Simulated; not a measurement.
# LiO: the effect of functional

LiO:

```
O Li
1.0
     2.70676    0.00000    0.00000
     0.00000    2.70676    0.00000
     0.00000    0.00000    2.15994
O Li
1 1
Direct
  0.50000 0.50000 0.50000
  0.00000 0.00000 0.00000
```

The cell comes from a database or a generator and needn't be the stable form of this composition.

The cell isn't the ideal one: volume scaled by 1.04.

Alike in all runs:

* Program: an electronic-structure code
* Task: single point
* Potentials or basis: all-electron LAPW, scalar-relativistic
* Basis error allowed: 0.001 eV/atom
* k mesh: 10 × 10 × 12
* Occupations: fermi-dirac, width 0.05 eV
* Spin: no spin polarisation

```csv
functional,cutoff,pressure (GPa)
LDA,292 eV (chosen from the basis error),?
PBEsol,293 eV (chosen from the basis error),-8.6
r2SCAN,293 eV (chosen from the basis error),-8.8
```

Q: What does the run with functional LDA give?

A: Pressure -13.4 GPa.

Caveats: an odd number of electrons without spin polarisation forces a metal; a magnetic or distorted state may lie lower.

Wall-clock times with 2 atoms in the input: PBEsol single point, 58 s; LDA single point, 60 s; r2SCAN single point, 77 s. They ran on one thread of Intel Xeon at 2.5 GHz (Skylake/Cascade Lake). This isn't a like-for-like benchmark. The hosts were shared, so the times are rough. The program was a development build.
